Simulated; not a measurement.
# ThP: all-electron results

```
CELL_PARAMETERS angstrom
0.00000 2.91350 2.91350
2.91350 0.00000 2.91350
2.91350 2.91350 0.00000
ATOMIC_POSITIONS crystal
Th 0.00000 0.00000 0.00000
P 0.50000 0.50000 0.50000
```

Atoms are numbered in the order listed.

The cell is COD entry 2300553, as deposited and not checked against the literature; nothing was relaxed.

No spin–orbit coupling, which matters for the heavy atoms here.

Levels of theory: DFT, PBE, all-electron LAPW, scalar-relativistic; DFT, PBE, PAW with the program's default frozen-core files, scalar-relativistic.

For LAPW: a Γ-centred 12×12×12 k mesh, Fermi–Dirac smearing of 0.03 eV, basis error target 0.25 meV/atom, no spin polarisation. PAW takes a cutoff of 420 eV at this cell. The runs share mesh, smearing and spin set-up. Values come from LAPW unless marked.

```json
{
  "Pressure at this cell": "1.80 GPa",
  "Band gap": "none: with an odd electron count and no spin polarisation the bands can't all be full, a metal in this set-up (spin order or a larger cell could open a gap)",
  "Density of states at the Fermi level (0.2 eV bin)": "1.30 states/eV per cell",
  "Löwdin charges (with 0.05 e of the cell spilling out of the atomic basis, so their sizes and signs hang on that basis)": "Th1 0.26, P2 -0.21 e",
  "Bader charges (from the PAW run)": "Th1 +1.77, P2 -1.77 e",
  "Volume per atom": "24.73 Å³"
}
```

Timing: of two timed runs behind this (inputs of 2 atoms), the shorter took 22 s of wall time and the longer 47 s, on one thread (processor not recorded). The program was a development build.
